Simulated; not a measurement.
A run of the program:

Contents of input.yaml:

```yaml
crystal:
  lattice:
    - [0.0, 3.1995, 3.1995]
    - [3.1995, 0.0, 3.1995]
    - [3.1995, 3.1995, 0.0]
  atoms:
    - { symbol: Ce, position: [0.0, 0.0, 0.0], spin: 1.0 }
    - { symbol: Sb, position: [0.5, 0.5, 0.5] }
hamiltonian:
  xc: pbesol
  pseudopotentials: { kind: paw }
magnetization:
  spin_polarized: true
kpoints:
  mp_grid: { grid: [5, 5, 5] }
scf:
  occupations: { method: fermi_dirac, width: 0.05 }
output:
  forces: true
  stress: true
elastic:
  mode: relaxed_ion
  stencil: two_point
```

Potentials or basis: built-in PAW.

Command:

```console
$ dft run input.yaml --threads 2 --pin off --max-ram 5632MiB --backend cpu --events-out ev --progress --plain --runs-dir out
```

Hardware: 2 threads of Arm Neoverse V1, with other jobs on the host.

Question: Estimate the wall time of this run.

Answer: Wall time 15 s on 2 threads of Arm Neoverse V1, with other jobs on the host, peak memory 0.42 GiB. Counts: scf iterations 55, plane waves 1243, k points 10, bands 24.
